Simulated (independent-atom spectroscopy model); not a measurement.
# Ion backscattering of HfZrC₂

Material: HfZrC₂, density 9.559 g/cm³ (from a DFT-relaxed cell). Calculated for a thin film: kinematic factor at the mean atomic weight, Rutherford cross section in the laboratory frame with L'Ecuyer screening, area = atoms × cross section. Energy loss, isotope splitting and nuclear resonances are left out, resolution is ideal, and atoms about as light as the ion give no peak.

Conditions: 2 MeV ⁴He ions, scattering angle 170°.

| energy (keV) | assignment | relative intensity | kinematic factor | cross section (b/sr) |
| --- | --- | --- | --- | --- |
| 505 | C | 1.1 | 0.2526 | 0.0375 |
| 1680 | Zr | 31.0 | 0.8401 | 2.08 |
| 1830 | Hf | 100.0 | 0.9148 | 6.71 |

Question: How do the shares of the listed intensity compare with the atomic fractions?

Answer: Hf: 75.7 % of the intensity, 25.0 % of the atoms; Zr: 23.5 % of the intensity, 25.0 % of the atoms; C: 0.8 % of the intensity, 50.0 % of the atoms. The Rutherford cross section grows roughly as Z².
